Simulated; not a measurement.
# CuO (Tenorite) (C2/c): notebook

The runs below take CuO (Tenorite) through single point, equation of state, with PBEsol.

All numbers are computed with an electronic-structure code; they aren't measurements. Logs are shortened: lines on timing, memory, paths and dates and some standing lists are left out, and cuts for length are marked.

## 1. The structure

It takes space group C2/c (No. 15, monoclinic). The conventional cell has a = 4.684 Å, b = 3.423 Å, c = 5.129 Å, α = 90.00°, β = 99.54°, γ = 90.00°. Cu (site symmetry -1) has 4 O at 1.95 to 1.96 Å as nearest neighbours. O (site symmetry 2) is surrounded by 4 Cu at 1.95 to 1.96 Å.

## 2. Single point, PBEsol, 9.53 Å³/atom (volume scaled by 0.94)

The input, input.yaml:

```yaml
crystal:
  lattice:
    - [2.2940437287, -1.6763657078, 0.0]
    - [2.2940437287, 1.6763657078, 0.0]
    - [-0.8326750593, 0.0, 4.9546185987]
  atoms:
    - { symbol: Cu, position: [0.5, 0.0, 0.5] }
    - { symbol: Cu, position: [0.0, 0.5, 0.0] }
    - { symbol: O, position: [0.4184, 0.5816, 0.75] }
    - { symbol: O, position: [0.5816, 0.4184, 0.25] }
kpoints:
  mp_grid: { grid: [10, 10, 5] }
scf:
  occupations: { method: fermi_dirac, width: 0.05 }
hamiltonian:
  xc: pbesol
  pseudopotentials: { kind: all_electron, lapw: { basis_error: 0.002 } }
output:
  forces: true
  stress: true
  eigenvalues: true
```

Potentials or basis: all-electron LAPW, scalar-relativistic.

Launch:

```console
$ dft run input.yaml --threads 2 --pin off --max-ram 6144MiB --backend cpu --events-out ev --progress --plain --runs-dir out
```

Standard output:

```text
Warning: RAYON_NUM_THREADS=2 ignored (pool sized by the plan → 2); use --threads N
LAPW: plane waves up to 10.558 Å⁻¹, error target 2.0e-3 eV per atom; small_component_spin mean_spin; O in spheres of 0.854 Å, 8 of its electrons in bands, Dirac shells []; Cu in spheres of 1.057 Å, 19 of its electrons in bands, Dirac shells [] (how accurate: hamiltonian.pseudopotentials.lapw.basis_error, Limitations)
Engine: dft, aarch64-unknown-linux-gnu
Pseudopotentials: kind: all_electron
Pseudopotential: Cu, LAPW, valence charge 19, lapw/all_electron/scalar/gaussian/Cu, Koelling and Harmon's equation, gaussian nucleus
Pseudopotential: O, LAPW, valence charge 8, lapw/all_electron/scalar/gaussian/O, Koelling and Harmon's equation, gaussian nucleus
Functional definition: PBEsol
  exchange = pbesol_x
  correlation = pbesol_c
Crystal: 4 atoms, lattice volume = 38.108 Å³
Basis set: ecut = 424.66559251084294 eV, 759 PW (Γ), exchange–correlation at level 2
Bands: 33, of which v1, the nominal top of the filled ones, is band 27 counted from 1 (26 counted from 0)
Symmetry: 4 space group operations
Space group: C2/c (ITA 15), of the structure as read, at distance tolerance 3.4e-5 Å
k-points: 141 of 500
Non-local potential: Cu, projectors of the file, none
Non-local potential: O, projectors of the file, none
Initial density: superposition of atomic densities (chi_scale 0.1, normalization cell, long waves kept (reshape's long-wave potential 0.00 eV rms))
Initial wavefunctions: plane waves of lowest kinetic energy (no species holds an atomic orbital)
Functional: x = pbesol(κ = 0.804, μ = 0.12345679012345678), c = pbesol(β = 0.046)
iter 1 solved again at ethr=2.07e-2 eV; its pass at ethr=1.00e-1 eV (dr2=1.12e1 eV) is discarded
SCF iter   1: F=—  HF=-94082.447826 eV  |F-HF|=—  |Δ(HF+E_count)|=         —  Δρ=1.66e-1  dr2=1.12e1  ethr=2.07e-2  ⟨swp⟩=2.0  Hψ=30254  notcnv=0
preconditioner: auto → Kerker (q_TF=auto, 2.891 Å⁻¹)  [metal: Δε(μ)=0.006 eV  Ē_g=12.372 eV  σ=0.050 eV  W_gap=0.03  n_scr=20 (ndim 8)  ℏωp=35.1 eV  f_vac=0.000  D(μ)=3.75/eV (n_scr^D=42)]
SCF iter   2: F=—  HF=-94082.674369 eV  |F-HF|=—  |Δ(HF+E_count)|=   2.27e-1  Δρ=8.65e-2  dr2=2.27e0  ethr=2.07e-2  ⟨swp⟩=2.9  Hψ=14277  notcnv=0
SCF iter   3: F=—  HF=-94076.706345 eV  |F-HF|=—  |Δ(HF+E_count)|=    5.97e0  Δρ=3.44e-2  dr2=5.72e-1  ethr=4.21e-3  ⟨swp⟩=3.0  Hψ=15245  notcnv=0
SCF iter   4: F=—  HF=-94076.554900 eV  |F-HF|=—  |Δ(HF+E_count)|=         —  Δρ=1.62e-2  dr2=1.33e-1  ethr=1.06e-3  ⟨swp⟩=2.0  Hψ=14239  notcnv=0
the basis was enlarged: its passes take 495.7 KiB over the memory plan, 2 of 2 planned eigensolver slots
iter 5 solved again at ethr=1.08e-5 eV; its pass at ethr=2.46e-4 eV (dr2=5.84e-3 eV) is discarded
SCF iter   5: F=—  HF=-94076.533105 eV  |F-HF|=—  |Δ(HF+E_count)|=   2.18e-2  Δρ=4.43e-3  dr2=5.83e-3  ethr=1.08e-5  ⟨swp⟩=2.0  Hψ=23740  notcnv=0
SCF iter   6: F=—  HF=-94076.531554 eV  |F-HF|=—  |Δ(HF+E_count)|=   1.55e-3  Δρ=1.49e-3  dr2=4.91e-4  ethr=1.08e-5  ⟨swp⟩=2.0  Hψ=13478  notcnv=0
SCF iter   7: F=—  HF=-94076.531506 eV  |F-HF|=—  |Δ(HF+E_count)|=   4.77e-5  Δρ=5.02e-4  dr2=1.16e-4  ethr=9.09e-7  ⟨swp⟩=2.0  Hψ=13478  notcnv=0
SCF iter   8: F=—  HF=-94076.531495 eV  |F-HF|=—  |Δ(HF+E_count)|=   1.08e-5  Δρ=1.64e-4  dr2=1.13e-5  ethr=2.15e-7  ⟨swp⟩=2.0  Hψ=13478  notcnv=0
SCF iter   9: F=—  HF=-94076.531496 eV  |F-HF|=—  |Δ(HF+E_count)|=   1.58e-7  Δρ=5.75e-5  dr2=1.38e-6  ethr=2.09e-8  ⟨swp⟩=2.0  Hψ=13480  notcnv=0
SCF iter  10: F=-94076.531495 eV  HF=-94076.531495 eV  |F-HF|=5.15e-8  |Δ(HF+E_count)|=   3.64e-7  Δρ=1.12e-5  dr2=4.58e-8  ethr=2.56e-9  ⟨swp⟩=2.0  Hψ=13479  notcnv=0
SCF 1 converged in 10 iterations: F = -94076.531495 eV  dr2 = 4.58e-8
SCF converged after 10 iterations
Free energy (F): -94076.531495 eV
Harris-Foulkes:  -94076.531495 eV  (|F-HF|=5.15e-8)
Internal energy: -94076.513117 eV  (E = F + TS)
E sigma→0 (E₀):  -94076.522306 eV
Entropy (-TS):   -0.018378 eV (-4.594 meV/atom)
Fermi energy:    13.317058 eV
--- Per-component energies (eV) ---
  E_band       = -2779.690257
  E_kinetic    = 95611.722844
  E_xc         = -4057.349547
  E_electrostatic = -185630.886414  (all electrons and nuclei)
  E_smearing   = -0.018378  (= −TS)
  E_closure    = 0.000000  (closes the sum)
  E_atoms      = -94055.158867  (free atoms, spherical and without spin; not in F)
  Σ components = -94076.531495   (vs F -94076.531495, Δ=0.00e0)
  Basis errors (estimates in eV, not in F): energy 8.5e-4 per atom: plane waves 7.7e-4 (4.5e-4 summed), levels above the bands 6.7e-111, relativity 8.1e-8, radial functions 7.7e-5, core shells 1.1e-8; eigenvalues (radial functions only) 2.0e-5; not estimated: angular momenta, meshes, grids; target (lapw.basis_error) 2.0e-3; muffin-tin radii O 0.854 Å, Cu 1.057 Å
--- Forces (eV/Å), atoms counted from 1 ---
  atom   1  Cu     0.00000000     0.00000000     0.00000000
  atom   2  Cu     0.00000000    -0.00000000     0.00000000
  atom   3  O      0.00000000    -0.15019977     0.00000000
  atom   4  O      0.00000000     0.15019977     0.00000000
  max |Σ_I F_I| component: 0.00e0 eV/Å
--- Stress (GPa, compression-positive) ---
        9.739298       0.000000      -2.224973
        0.000000       9.412947       0.000000
       -2.224973       0.000000       9.942935
  P = ⅓ Tr σ = 9.6984 GPa (96.984 kbar)
--- Band table (eV; the first three rows and the last of 141) ---
  k-point 0: bands = ["-491.7946", "-491.7946", "-99.1720", "-99.1710", "-56.8511", "-56.8507", "-56.8190", "-56.8071", "-56.4415", "-56.4408", "-7.2252", "-5.6765", "4.3810", "7.2032", "7.6248", "9.6408", "9.8454", "9.8680", "9.9027", "10.0477", "10.3273", "10.4412", "10.6964", "10.8958", "10.9575", "11.5321", "13.5329", "14.3259", "15.1715", "19.2220", "21.7524", "26.7661", "29.1830"]
  k-point 1: bands = ["-491.7946", "-491.7946", "-99.1719", "-99.1711", "-56.8510", "-56.8507", "-56.8179", "-56.8083", "-56.4415", "-56.4409", "-7.1030", "-5.8592", "4.8020", "7.2923", "7.6604", "9.0065", "9.2775", "9.3351", "10.0475", "10.2433", "10.5496", "10.5876", "10.8069", "11.0252", "11.2189", "11.4089", "13.4864", "14.1528", "15.7060", "18.7851", "22.4926", "26.7958", "28.6011"]
  k-point 2: bands = ["-491.7946", "-491.7946", "-99.1716", "-99.1713", "-56.8508", "-56.8507", "-56.8150", "-56.8113", "-56.4413", "-56.4411", "-6.7630", "-6.2933", "5.9263", "7.4267", "7.5174", "7.7220", "8.8605", "8.9228", "10.2168", "10.3198", "10.6419", "10.7423", "10.7824", "11.0421", "11.5097", "11.6360", "13.4423", "13.7410", "16.8092", "17.8994", "24.1403", "26.0489", "27.6623"]
  k-point 140: bands = ["-491.7946", "-491.7946", "-99.1696", "-99.1694", "-56.8690", "-56.8673", "-56.8136", "-56.8111", "-56.4529", "-56.4517", "-5.5997", "-5.4866", "5.7991", "6.3531", "7.0695", "7.1888", "7.6099", "8.0171", "10.1565", "10.4913", "10.8783", "10.9043", "11.4024", "11.4233", "11.8532", "11.9680", "12.5992", "13.2858", "17.7062", "18.9614", "22.1557", "22.9643", "26.2259"]
```

Wall time 44 s (2 threads of Arm Neoverse V2, shared host); peak memory 0.84 GiB.

What came out:

```yaml
Free_energy: -94076.5315 eV
Pressure: 9.7 GPa
Largest_force: 0.150 eV/Å
Band_gap_on_the_k_mesh: none (metal or under the smearing width)
```

Caveat: the run has no spin polarisation; semilocal functionals often make such compounds metallic where correlation or magnetic order opens a gap, which also shifts bond lengths.

## 3. Single point, PBEsol, 9.73 Å³/atom (volume scaled by 0.96)

Changes to input.yaml since step 2:

```diff
@@ -2,5 +2,5 @@
   lattice:
-    - [2.2940437287, -1.6763657078, 0.0]
-    - [2.2940437287, 1.6763657078, 0.0]
-    - [-0.8326750593, 0.0, 4.9546185987]
+    - [2.3101994985, -1.6881714891, 0.0]
+    - [2.3101994985, 1.6881714891, 0.0]
+    - [-0.8385391614, 0.0, 4.9895114286]
   atoms:
```

Potentials or basis: all-electron LAPW, scalar-relativistic.

Launch:

```console
$ dft run input.yaml --threads 2 --pin off --max-ram 6144MiB --backend cpu --events-out ev --progress --plain --runs-dir out
```

It took 43 s on 2 threads of Arm Neoverse V2, shared host; peak memory 0.84 GiB.

It converged, with:

- Free energy: -94076.5686 eV
- Pressure: 5.1 GPa
- Largest force: 0.226 eV/Å
- Band gap on the k mesh: none (metal or under the smearing width)

Caveat: the run has no spin polarisation; semilocal functionals often make such compounds metallic where correlation or magnetic order opens a gap, which also shifts bond lengths.

## 4. Single point, PBEsol, 9.93 Å³/atom (volume scaled by 0.98)

Changes to input.yaml since step 3:

```diff
@@ -2,5 +2,5 @@
   lattice:
-    - [2.3101994985, -1.6881714891, 0.0]
-    - [2.3101994985, 1.6881714891, 0.0]
-    - [-0.8385391614, 0.0, 4.9895114286]
+    - [2.3261324123, -1.699814419, 0.0]
+    - [2.3261324123, 1.699814419, 0.0]
+    - [-0.8443223728, 0.0, 5.0239229397]
   atoms:
```

Launch:

```console
$ dft run input.yaml --threads 2 --pin off --max-ram 6144MiB --backend cpu --events-out ev --progress --plain --runs-dir out
```

Wall time 43 s (2 threads of Arm Neoverse V2, shared host); peak memory 0.84 GiB.

It converged, with:

| Property | Result |
| --- | --- |
| Free energy | -94076.5836 eV |
| Pressure | 0.9 GPa |
| Largest force | 0.295 eV/Å |
| Band gap on the k mesh | none (metal or under the smearing width) |

Caveat: the run has no spin polarisation; semilocal functionals often make such compounds metallic where correlation or magnetic order opens a gap, which also shifts bond lengths.

## 5. Single point, PBEsol, 10.13 Å³/atom

Changes to input.yaml since step 4:

```diff
@@ -2,5 +2,5 @@
   lattice:
-    - [2.3261324123, -1.699814419, 0.0]
-    - [2.3261324123, 1.699814419, 0.0]
-    - [-0.8443223728, 0.0, 5.0239229397]
+    - [2.34185, -1.7113, 0.0]
+    - [2.34185, 1.7113, 0.0]
+    - [-0.8500274268, 0.0, 5.0578693947]
   atoms:
```

Launch:

```console
$ dft run input.yaml --threads 2 --pin off --max-ram 6144MiB --backend cpu --events-out ev --progress --plain --runs-dir out
```

Wall time 44 s (2 threads of Arm Neoverse V2, shared host); peak memory 0.81 GiB.

Results (log left out):

* Free energy: -94076.5789 eV
* Pressure: -2.7 GPa
* Largest force: 0.358 eV/Å
* Band gap on the k mesh: none (metal or under the smearing width)

Caveat: the run has no spin polarisation; semilocal functionals often make such compounds metallic where correlation or magnetic order opens a gap, which also shifts bond lengths.

## 6. Single point, PBEsol, 10.34 Å³/atom (volume scaled by 1.02)

Changes to input.yaml since step 5:

```diff
@@ -2,5 +2,5 @@
   lattice:
-    - [2.34185, -1.7113, 0.0]
-    - [2.34185, 1.7113, 0.0]
-    - [-0.8500274268, 0.0, 5.0578693947]
+    - [2.3573593924, -1.7226334429, 0.0]
+    - [2.3573593924, 1.7226334429, 0.0]
+    - [-0.8556569116, 0.0, 5.0913661947]
   atoms:
```

Potentials or basis: all-electron LAPW, scalar-relativistic.

Launch:

```console
$ dft run input.yaml --threads 2 --pin off --max-ram 6144MiB --backend cpu --events-out ev --progress --plain --runs-dir out
```

Run time: 44 s. Hardware: 2 threads of Arm Neoverse V2, shared host; peak memory 0.81 GiB.

It converged, with:

| Item | Value |
| --- | --- |
| Free energy | -94076.5566 eV |
| Pressure | -6.0 GPa |
| Largest force | 0.416 eV/Å |
| Band gap on the k mesh | none (metal or under the smearing width) |

Caveat: the run has no spin polarisation; semilocal functionals often make such compounds metallic where correlation or magnetic order opens a gap, which also shifts bond lengths.

## 7. Single point, PBEsol, 10.54 Å³/atom (volume scaled by 1.04)

Changes to input.yaml since step 6:

```diff
@@ -2,5 +2,5 @@
   lattice:
-    - [2.3573593924, -1.7226334429, 0.0]
-    - [2.3573593924, 1.7226334429, 0.0]
-    - [-0.8556569116, 0.0, 5.0913661947]
+    - [2.3726673498, -1.7338196878, 0.0]
+    - [2.3726673498, 1.7338196878, 0.0]
+    - [-0.861213281, 0.0, 5.1244279405]
   atoms:
```

Launch:

```console
$ dft run input.yaml --threads 2 --pin off --max-ram 6144MiB --backend cpu --events-out ev --progress --plain --runs-dir out
```

It took 43 s on 2 threads of Arm Neoverse V2, shared host; peak memory 0.81 GiB.

It converged, with:

```yaml
Free_energy: -94076.5186 eV
Pressure: -8.9 GPa
Largest_force: 0.470 eV/Å
Band_gap_on_the_k_mesh: none (metal or under the smearing width)
```

Caveat: the run has no spin polarisation; semilocal functionals often make such compounds metallic where correlation or magnetic order opens a gap, which also shifts bond lengths.

## 8. Single point, PBEsol, 10.74 Å³/atom (volume scaled by 1.06)

Changes to input.yaml since step 7:

```diff
@@ -2,5 +2,5 @@
   lattice:
-    - [2.3726673498, -1.7338196878, 0.0]
-    - [2.3726673498, 1.7338196878, 0.0]
-    - [-0.861213281, 0.0, 5.1244279405]
+    - [2.3877802882, -1.744863423, 0.0]
+    - [2.3877802882, 1.744863423, 0.0]
+    - [-0.8666988638, 0.0, 5.157068489]
   atoms:
```

Launch:

```console
$ dft run input.yaml --threads 2 --pin off --max-ram 6144MiB --backend cpu --events-out ev --progress --plain --runs-dir out
```

Run time: 49 s. Hardware: 2 threads of Arm Neoverse V2, shared host; peak memory 0.81 GiB.

It converged, with:

```yaml
Free_energy: -94076.4666 eV
Pressure: -11.5 GPa
Largest_force: 0.518 eV/Å
Band_gap_on_the_k_mesh: none (metal or under the smearing width)
```

Caveat: the run has no spin polarisation; semilocal functionals often make such compounds metallic where correlation or magnetic order opens a gap, which also shifts bond lengths.

## 9. Equation of state, PBEsol

Potentials or basis: all-electron LAPW, scalar-relativistic.

This step only gathers the single runs of the series.

Results:

| Quantity | Value |
| --- | --- |
| Equilibrium volume | 9.98 Å³/atom |
| Bulk modulus at fixed shape and positions | 186 GPa |
| Pressure derivative of the bulk modulus | 4.6 |

Energy against volume, from the lowest point:
| volume (Å³/atom) | energy (meV/atom) |
| --- | --- |
| 9.527 | 13.02 |
| 9.730 | 3.74 |
| 9.932 | 0.00 |
| 10.135 | 1.16 |
| 10.338 | 6.74 |
| 10.540 | 16.25 |
| 10.743 | 29.24 |

Caveat: the cell was scaled at fixed shape and fractional positions, which overstates the stiffness of a crystal with free parameters, most of all of layers and chains; the run has no spin polarisation.

## 10. The reference run

An earlier run on the cell as given: functional PBE; potentials or basis all-electron LAPW, scalar-relativistic; cutoff 439 eV (chosen from the basis error); basis error allowed 0.001 eV/atom; k mesh 10 × 10 × 5; occupations fermi-dirac, width 0.05 eV; no spin polarisation.

- Pressure: 5.7 GPa
- Largest force: 0.259 eV/Å
- Band gap on the k mesh: none (metal or under the smearing width)
- Loewdin charges: Cu +1.02; O -0.91 e
